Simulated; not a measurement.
## A sublattice moved along a line in SiO$_{2}$

All numbers below come from DFT PBE, scalar-relativistic, plane waves, PAW. Settings: plane waves to 420 eV, k-mesh 6×6×4 (Γ-centred), Gaussian smearing 0.05 eV. No spin polarisation. Energies are free energies at this smearing, counted from the undisturbed cell; pressure is positive in compression.

Zero of the scan (relaxed at this level):

```
Si O
1.0
     4.34600   -2.50905    0.00010
     4.34600    2.50905    0.00010
     0.00012    0.00000    5.50735
Si O
3 6
Direct
  0.47612 0.00012 0.16667
  0.52368 0.47632 0.50000
  0.99988 0.52388 0.83333
  0.25617 0.58566 0.70582
  0.84177 0.41448 0.62752
  0.58552 0.15823 0.37248
  0.15799 0.25643 0.03921
  0.41434 0.74383 0.29418
  0.74357 0.84201 0.96079
```

Every O atom is moved by x along the Cartesian unit vector (-0.423, 0.733, 0.533); the cell and all other atoms stay fixed.

| x (Å) | ΔE (meV/cell) |
| --- | --- |
| -0.5000 | 18056.9 |
| -0.3750 | 8642.3 |
| -0.2500 | 3377.5 |
| -0.1250 | 776.9 |
| 0.0000 | 0.0 |
| 0.1250 | 776.9 |
| 0.2500 | 3377.3 |
| 0.3750 | 8641.3 |
| 0.4375 | 12709.0 |
| 0.5000 | 18054.0 |

Problem. Predict the pressure (GPa) at each point.

Solution.
| x (Å) | pressure (GPa) |
| --- | --- |
| -0.5000 | 48.8 |
| -0.3750 | 26.0 |
| -0.2500 | 11.0 |
| -0.1250 | 2.7 |
| 0.0000 | 0.0 |
| 0.1250 | 2.7 |
| 0.2500 | 11.0 |
| 0.3750 | 26.0 |
| 0.4375 | 36.4 |
| 0.5000 | 48.8 |

Cost: 10 runs of about 4.3 core-minutes in all, on Arm Neoverse V2 (shared hosts).